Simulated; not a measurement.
# Property card for ZrTiTe4

Theory: DFT r2SCAN, scalar-relativistic, plane waves, PAW.

Plane waves to 500 eV, a k mesh through Γ of 6×10×6 on the computed 6-atom cell and Gaussian smearing (0.10 eV); no spin polarisation.

The structure is relaxed at this level of theory with its symmetry kept. Whether it is the stable form of this composition wasn't checked.

```
Zr Ti Te
1.0
     6.80104    0.00000    0.00299
     0.00000    3.91450    0.00000
    -0.01103    0.00000    6.90013
Zr Ti Te
1 1 4
Direct
  0.50000 0.50000 0.00000
  0.00000 0.00000 0.00000
  0.84396 0.50000 0.24594
  0.15604 0.50000 0.75406
  0.32292 0.00000 0.25461
  0.67708 0.00000 0.74539
```

| Item | Value |
| --- | --- |
| Space group | P2/m (No. 10) |
| Volume per atom | 206.6 bohr³ |
| Formation energy from the elements' standard states (uncorrected) | -0.937 eV/atom |
| Generalised Kohn–Sham band gap | none (metal) |
| Density of states at the Fermi level | 1.21 states/eV per cell |
| Löwdin character within 0.5 eV of the Fermi level | Ti 3d 50 %, Te 5p 24 %, Zr 4d 21 % |
| Bader charges (e) | Zr (1 in the cell) 1.75, Ti (1 in the cell) 1.52, Te (2 in the cell) -0.80, Te (2 in the cell) -0.83 |

Spin-orbit coupling is left out, which matters for the bands of heavy elements. The cell holds layers, and where no dispersion correction was added their binding is poorly described.

Time and hardware: 4 timed runs behind this (inputs of 2 to 6 atoms) took 15 s to 8.8 min of wall time each, on 1 to 4 threads (processor not recorded). Of these: r2SCAN single point, 8.8 min on one thread. The program was a development build.
